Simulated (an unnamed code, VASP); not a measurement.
EuO: VASP beside the unnamed code

```
Eu O
1.0
     0.00000    2.53719    2.53719
     2.53719    0.00000    2.53719
     2.53719    2.53719    0.00000
Eu O
1 1
Cartesian
  0.0000 0.0000 0.0000
  2.5372 2.5372 2.5372
```

Change from the starting cell: volume scaled by 0.96.

Alike in both runs: task single point; functional PBEsol; k mesh 9 × 9 × 9; occupations fermi-dirac, width 0.05 eV; collinear spin, ferromagnetic start.

```csv
,VASP,unnamed code
version,VASP 6.6.1,unnamed code
potentials or method,"VASP PAW PBE potentials, release 64 (Eu, O)",unnamed-code PAW
plane-wave cutoff (eV),520,420
valence electrons in the cell,23,23
```

VASP gave:

- gap on the k mesh at the Fermi level (eV): none
- pressure (GPa): -6.5
- net moment per atom (μB): 3.47
- size of the moment on the site where the two differ most (μB): 0.10

Which values does the unnamed code return?

gap on the k mesh at the Fermi level (eV): none; pressure (GPa): -6.1; net moment per atom (μB): 3.47; size of the moment on the site where the two differ most (μB): 0.08.

Site moments also hang on the region over which each program counts them. A gap of «none» marks a metal or a gap that the smearing closes.

Caveats: spin-orbit coupling is left out, which moves the levels of the heavy elements; a cell with one magnetic atom can't hold antiferromagnetic order, which such compounds often take; without U or exact exchange the f levels are misplaced, which can close gaps and shift moments and volumes; the PAW data sets were made with another functional, which shifts forces and pressure a little (VASP); the pressure holds a Pulay correction of +0.5 GPa for the finite cutoff (unnamed code); the PAW data sets come from PBE, with cores solved anew for the run's functional, which leaves a small shift of forces and pressure (unnamed code). The state reached can hang on the start; a lower one may exist.

Time and hardware:

- unnamed code: 5 s of wall time on 1 thread of an Intel Xeon at 2.3 GHz, started by `dft run input.yaml --threads 1 --pin off --max-ram 3584MiB --backend cpu --events-out ev --progress --plain --runs-dir out`.

Each time is that of a single run on a shared host, so it is rough. A run may also have computed things that aren't shown. The unnamed code was a development build. These times show the scale of the cost.
